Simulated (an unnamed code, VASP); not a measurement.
LiTaO3 in VASP and in the unnamed code

```
CELL_PARAMETERS angstrom
2.57700 1.48783 4.64028
-2.57700 1.48783 4.64028
0.00000 -2.97566 4.64028
ATOMIC_POSITIONS crystal
Ta 0.49910 0.49910 0.49910
Ta 0.99910 0.99910 0.99910
O 0.13630 0.77357 0.38073
O 0.77357 0.38073 0.13630
O 0.38073 0.13630 0.77357
O 0.88073 0.27357 0.63630
O 0.63630 0.88073 0.27357
O 0.27357 0.63630 0.88073
Li 0.21920 0.21920 0.21920
Li 0.71920 0.71920 0.71920
```

Change from the starting cell: strain = 0.01.

Alike in both runs: task relaxation of the atoms; functional PBE; k mesh 5 × 5 × 5; occupations fermi-dirac, width 0.05 eV; no spin polarisation.

```csv
,VASP,unnamed code
version,VASP 6.6.1,unnamed code
potentials or method,"VASP PAW PBE potentials, release 64 (Ta_pv, O, Li_sv)",unnamed-code PAW
plane-wave cutoff (eV),520,420
valence electrons in the cell,64,68
```

The unnamed code gave:

```
gap on the k mesh at the Fermi level, each at its own relaxed structure (eV) : 3.83
energy change over the relaxation (meV/atom)                                 : -1
```

Task: Estimate VASP's values.

Result: gap on the k mesh at the Fermi level, each at its own relaxed structure (eV): 3.76; energy change over the relaxation (meV/atom): -1.

The two sets of potentials don't hold the same shells in valence.

Caveats: spin-orbit coupling is left out, which moves the levels of the heavy elements; an odd mesh through Γ misses points on the zone boundary, where band edges often lie (VASP); odd divisions of the mesh miss points on the zone boundary, where band edges often lie, so the gap on the mesh can be too wide (unnamed code).

Run times:

|  | VASP | unnamed code |
| --- | --- | --- |
| wall time | not given | 10 s |
| run on | 1 core | 4 threads |
| processor | AMD EPYC 9R45 (Zen 5) | Arm Neoverse V1 |
| launch command | `mpirun -np 1 vasp_std > vasp.out` | `dft run input.yaml --threads 4 --pin off --max-ram 11264MiB --backend cpu --events-out ev --progress --plain --runs-dir out` |

Each time is that of a single run on a shared host, so it is rough. The unnamed code's time covers its whole relaxation, of 4 steps. The unnamed code was a development build. These times show the scale of the cost.
